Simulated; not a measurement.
Runs of the program on BaTiO3. It takes space group P4mm (No. 99, tetragonal). Conventional cell: a = 4.000 Å, b = 4.000 Å, c = 4.018 Å, α = 90.00°, β = 90.00°, γ = 90.00°. Ba (site symmetry 4mm) has 12 O at 2.79 to 2.88 Å as nearest neighbours. Ti (site symmetry 4mm) has 6 O at 1.89 to 2.13 Å as nearest neighbours. O (site symmetry 2mm) is surrounded by 2 Ti at 2.00 Å. Around O (site symmetry 4mm) lie 2 Ti at 1.89 to 2.13 Å.

```tsv
task	level	potentials or basis	U	cutoff (eV)	basis error allowed	gap on the mesh (eV)	pressure (GPa)	largest force (eV/Å)
band structure	BLYP	all-electron LAPW, scalar-relativistic	-	400	0.002 eV/atom	1.95	8.1	(b)
single point	PBEsol	all-electron LAPW, scalar-relativistic	-	432	0.001 eV/atom	1.88	(a)	0.36
band structure	revPBE	all-electron LAPW, scalar-relativistic	-	400	0.002 eV/atom	1.95	(c)	0.31
band structure	PBE	all-electron PAW datasets made for the crystal	-	580	-	1.92	2.4	0.31
projected density of states	PBEsol+U	all-electron LAPW, scalar-relativistic	Ti d U = 8 eV	400	0.002 eV/atom	2.99	-0.8	0.37
band structure	PBE	all-electron LAPW, scalar-relativistic	-	400	0.002 eV/atom	1.92	2.4	0.31
band structure	r2SCAN	all-electron LAPW, scalar-relativistic	-	400	0.002 eV/atom	2.28	-0.8	0.40
single point	PBE	all-electron LAPW, scalar-relativistic	-	432	0.001 eV/atom	1.92	2.4	0.31
```

Alike in all rows: no spin polarisation; cell as given; k mesh 7 × 7 × 7; smearing fermi-dirac 0.05 eV.

**Question.** Estimate the missing entries.

**Answer.** (a) -3.8; (b) 0.24; (c) 5.5.

Caveats: spin-orbit coupling is left out, which moves the levels of the heavy elements; the mesh misses the band edges, which the band path finds closer together (some runs); an odd mesh through Γ misses points on the zone boundary, where band edges often lie (some runs); U is the effective U less J, on atomic orbitals that reach past the spheres (some runs).

A k mesh can miss the band edges, and the runs leave out spin-orbit coupling on Ba.

Not every run made on this cell is shown here.

Run times: 8 timed runs behind this (inputs of 5 atoms) needed 11 to 33 s of wall time each (median 22 s), on 4 threads of various AMD EPYC, Arm Neoverse and Intel Xeon processors. Of these: PBE single point, 11 s; revPBE band structure, 18 s; PBEsol single point, 18 s; BLYP band structure, 19 s; PBE band structure (2 runs), 24 to 29 s each; r2SCAN band structure, 32 s. Launch command: `dft run input.yaml --threads 4 --pin off --max-ram 12288MiB --backend cpu --events-out ev --progress --plain --runs-dir out`. The times give a sense of scale, and aren't a controlled comparison. The hosts were shared with other jobs. The program was a development build.
